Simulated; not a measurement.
## Point defect: Nb on a W site in WS2

These are results of DFT PBE, scalar-relativistic, plane waves, PAW, not measurements. (420 eV cutoff, 2×2×2 k-mesh, shifted by half a step, Gaussian smearing of 0.01 eV, collinear spin in charge 0 alone)

Host crystal, relaxed:

```
CELL_PARAMETERS angstrom
1.59387 0.92022 7.47445
-1.59387 0.92022 7.47445
0.00000 -1.84045 7.47445
ATOMIC_POSITIONS crystal
W 0.00068 0.00068 0.00068
S 0.40407 0.40407 0.40407
S 0.26395 0.26395 0.26395
```

Supercell of 48 atoms, rows in host cell vectors: 3 -1 -1; -1 3 -1; -1 -1 3. Atoms relax at the host's cell, keeping the symmetry that the supercell leaves at the site. The cell is small, so energies carry finite-size errors of tenths of an eV. The host's Kohn–Sham gap is 1.64 eV.

Spin-orbit coupling is left out, which matters for the bands and energies of heavy elements.

Defect: Nb on a W site, charge -1.

Command:

```bash
dft run input.yaml --threads 4 --pin off --max-ram 6144MiB --backend cpu --events-out ev --progress --plain --runs-dir out
```

The input:

```yaml
crystal:
  lattice:
    - [6.375494673, 3.6808935657, 7.4744489262]
    - [-6.375494673, 3.6808935657, 7.4744489262]
    - [0.0, -7.3617871314, 7.4744489262]
  atoms:
    - { symbol: Nb, position: [0.0006743641, 0.2506743641, 0.7506743641] }
    - { symbol: W, position: [0.0015493853, 0.5016755631, 0.4988139828] }
    - { symbol: W, position: [0.0008208126, 0.7506047011, 0.2506047011] }
    - { symbol: W, position: [0.2516755631, -0.0011860172, 0.7515493853] }
    - { symbol: W, position: [0.0015493853, -0.0011860172, 0.0016755631] }
    - { symbol: W, position: [0.2516755631, 0.2515493853, 0.4988139828] }
    - { symbol: W, position: [0.2509144176, 0.5009144176, 0.2501453161] }
    - { symbol: W, position: [0.5006047011, 0.7506047011, 0.7508208126] }
    - { symbol: W, position: [0.2509144176, 0.7501453161, 0.0009144176] }
    - { symbol: W, position: [0.5003590962, 0.0008636173, 0.5008636173] }
    - { symbol: W, position: [0.5006047011, 0.2508208126, 0.2506047011] }
    - { symbol: W, position: [0.7488139828, 0.5016755631, 0.7515493853] }
    - { symbol: W, position: [0.5001453161, 0.5009144176, 0.0009144176] }
    - { symbol: W, position: [0.7508636173, 0.7503590962, 0.5008636173] }
    - { symbol: W, position: [0.7508636173, 0.0008636173, 0.2503590962] }
    - { symbol: W, position: [0.7488139828, 0.2515493853, 0.0016755631] }
    - { symbol: S, position: [0.4041305629, 0.6541305629, 0.1541305629] }
    - { symbol: S, position: [0.4047576915, 0.9028828343, 0.9045539326] }
    - { symbol: S, position: [0.403605605, 0.1538322657, 0.6538322657] }
    - { symbol: S, position: [0.6528828343, 0.4045539326, 0.1547576915] }
    - { symbol: S, position: [0.4047576915, 0.4045539326, 0.4028828343] }
    - { symbol: S, position: [0.6528828343, 0.6547576915, 0.9045539326] }
    - { symbol: S, position: [0.6539498018, 0.9039498018, 0.6539254064] }
    - { symbol: S, position: [0.9038322657, 0.1538322657, 0.153605605] }
    - { symbol: S, position: [0.6539498018, 0.1539254064, 0.4039498018] }
    - { symbol: S, position: [0.9001523376, 0.4064267857, 0.9064267857] }
    - { symbol: S, position: [0.9038322657, 0.653605605, 0.6538322657] }
    - { symbol: S, position: [0.1545539326, 0.9028828343, 0.1547576915] }
    - { symbol: S, position: [0.9039254064, 0.9039498018, 0.4039498018] }
    - { symbol: S, position: [0.1564267857, 0.1501523376, 0.9064267857] }
    - { symbol: S, position: [0.1564267857, 0.4064267857, 0.6501523376] }
    - { symbol: S, position: [0.1545539326, 0.6547576915, 0.4028828343] }
    - { symbol: S, position: [0.263858954, 0.513858954, 0.013858954] }
    - { symbol: S, position: [0.264656547, 0.7627782214, 0.7644118874] }
    - { symbol: S, position: [0.2641406397, 0.0143426088, 0.5143426088] }
    - { symbol: S, position: [0.5127782214, 0.2644118874, 0.014656547] }
    - { symbol: S, position: [0.264656547, 0.2644118874, 0.2627782214] }
    - { symbol: S, position: [0.5127782214, 0.514656547, 0.7644118874] }
    - { symbol: S, position: [0.5141178585, 0.7641178585, 0.5140700128] }
    - { symbol: S, position: [0.7643426088, 0.0143426088, 0.0141406397] }
    - { symbol: S, position: [0.5141178585, 0.0140700128, 0.2641178585] }
    - { symbol: S, position: [0.75948212, 0.2657852845, 0.7657852845] }
    - { symbol: S, position: [0.7643426088, 0.5141406397, 0.5143426088] }
    - { symbol: S, position: [0.0144118874, 0.7627782214, 0.014656547] }
    - { symbol: S, position: [0.7640700128, 0.7641178585, 0.2641178585] }
    - { symbol: S, position: [0.0157852845, 0.00948212, 0.7657852845] }
    - { symbol: S, position: [0.0157852845, 0.2657852845, 0.50948212] }
    - { symbol: S, position: [0.0144118874, 0.514656547, 0.2627782214] }
  host:
    lattice:
      - [1.5938736683, 0.9202233914, 7.4744489262]
      - [-1.5938736683, 0.9202233914, 7.4744489262]
      - [0.0, -1.8404467828, 7.4744489262]
    atoms:
      - { symbol: W, position: [0.0006774492, 0.0006774492, 0.0006774492] }
      - { symbol: S, position: [0.4040742748, 0.4040742748, 0.4040742748] }
      - { symbol: S, position: [0.263948276, 0.263948276, 0.263948276] }
total_charge: -1
basis:
  ecutwfc: 420
  xc_grid: 2
kpoints:
  mp_grid: { grid: [2, 2, 2], shift: [0.5, 0.5, 0.5] }
hamiltonian:
  xc: pbe
scf:
  occupations: { method: gaussian, width: 0.01 }
output:
  forces: true
  stress: false
  eigenvalues: true
  charged_corrections:
    defect_position: [0.00067745, 0.25067745, 0.75067745]
    epsilon: [[11.5894, 0.0, 0.0], [0.0, 11.5894, 0.0], [0.0, 0.0, 3.2073]]
  write_density: true
  write_potential: true
  elf: true
  volumetric_format: npy
relax:
  adjacent_minimum: "off"
  f_tol: 0.025
  max_steps: 45
```

From the output:

```
Warning: RAYON_NUM_THREADS=4 ignored (pool sized by the plan → 4); use --threads N
Crystal: 48 atoms, lattice volume = 1052.441 Å³
Basis set: ecut = 420 eV, 20557 PW (Γ), exchange–correlation on 144×144×144 points (8 copies of the dense FFT grid, shifted against one another)
Bands: 256, of which v1, the nominal top of the filled ones, is band 208 counted from 1 (207 counted from 0)
Symmetry: 6 space group operations
Space group: R3m (ITA 160), of the structure as read, at distance tolerance 1.0e-4 Å
k-points: 2 of 8 (time reversal used)
relax step   1: F+E_penalty+E_count = -189223.08668416 eV  Δ(F+E_penalty+E_count) = +0.000e0 eV  max|allowed force component| = 1.723e-1 eV/Å  Δτ_max = 0.0000 Å
relax step   2: F+E_penalty+E_count = -189223.07332168 eV  Δ(F+E_penalty+E_count) = +1.336e-2 eV  max|allowed force component| = 2.009e-1 eV/Å  Δτ_max = 0.0329 Å
relax step   3: F+E_penalty+E_count = -189223.09811628 eV  Δ(F+E_penalty+E_count) = -1.143e-2 eV  max|allowed force component| = 2.307e-2 eV/Å  Δτ_max = 0.0135 Å
SCF converged after 9 iterations
Free energy (F): -189223.098116 eV
E sigma→0 (E₀):  -189223.098116 eV
Fermi energy:    8.933855 eV
```

The relaxation gained 0.01 eV in 3 steps. It took 110 s on 4 threads of Arm Neoverse V2, on a shared host, peak memory 2.7 GiB.